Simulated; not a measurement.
# SiO₂: symmetry broken, then relaxed

Method: DFT PBEsol, scalar-relativistic, plane waves, PAW. Settings: plane waves to 420 eV, k-mesh 6×6×6 (Γ-centred), Gaussian smearing 0.05 eV. No spin polarisation. Energies are free energies at this smearing, counted from the undisturbed cell; pressure is positive in compression.

The starting cell (relaxed at this level; this form isn't the usual structure):

```
Si O
1.0
    -2.49000    2.49000    3.66863
     2.49000   -2.49000    3.66863
     2.49000    2.49000   -3.66863
Si O
2 4
Direct
  0.00000 0.00000 0.00000
  0.75000 0.25000 0.50000
  0.97165 0.62500 0.84665
  0.37500 0.22165 0.34665
  0.77835 0.12500 0.15335
  0.87500 0.02835 0.65335
```

The atoms are displaced (Å, in the unstrained cell):

```csv
atom,ux,uy,uz
Si1,-0.008,0.000,-0.003
Si2,0.003,-0.015,-0.012
O3,0.016,-0.009,0.000
O4,-0.007,0.010,0.004
O5,-0.020,0.009,0.007
O6,0.016,0.005,0.004
```

The cell is strained by (-0.0199, 0.0219, -0.0020, -0.0006, 0.0057, -0.0083) (xx, yy, zz, yz, xz, xy; engineering shear). Cell and atoms are then relaxed.

Does the relaxation return to the undisturbed structure?

Yes (up to a choice of domain or origin): same space group and volume, and an energy 0.0 meV/atom from it. The disturbance itself cost 13.7 meV/atom. The final space group reads I-42d (tolerance 0.05 Å) and the volume changes by 0.02 %.

Final structure:

```
CELL_PARAMETERS angstrom
-2.48998 2.49056 3.66787
2.49069 -2.49067 3.66841
2.48974 2.49044 -3.66794
ATOMIC_POSITIONS crystal
Si 0.00001 0.00000 0.99999
Si 0.74999 0.25000 0.50001
O 0.97151 0.62501 0.84649
O 0.37500 0.22150 0.34667
O 0.77834 0.12497 0.15333
O 0.87516 0.02853 0.65351
```

The relaxation, step by step (energy from the first step; small jumps at an unchanged geometry come where the plane waves are selected anew for the new cell):

```
step  ΔE (meV/atom) largest force component (eV/Å) pressure (GPa)
   1            0.0                           1.616            1.04
   2           -8.2                           0.980            0.49
   3          -13.2                           0.017           -0.06
   4          -13.5                           0.001            0.07
   5          -13.7                           0.001            0.08
   6          -13.5                           0.006           -0.06
   7          -13.5                           0.000            0.00
   8          -13.7                           0.000            0.02
```

Wall-clock times with 6 atoms in the input, where recorded: PBEsol single point (2 runs), 5.7 to 20 s each; PBEsol cell relaxation, 3.4 min. They ran on one thread of Arm Neoverse V1. Launch command: `dft run input.yaml --threads 1 --pin off --max-ram 2560MiB --backend cpu --events-out ev --progress --plain --runs-dir out`. Each time covers all that its run computed. The hosts were shared with other jobs. The program was a development build.
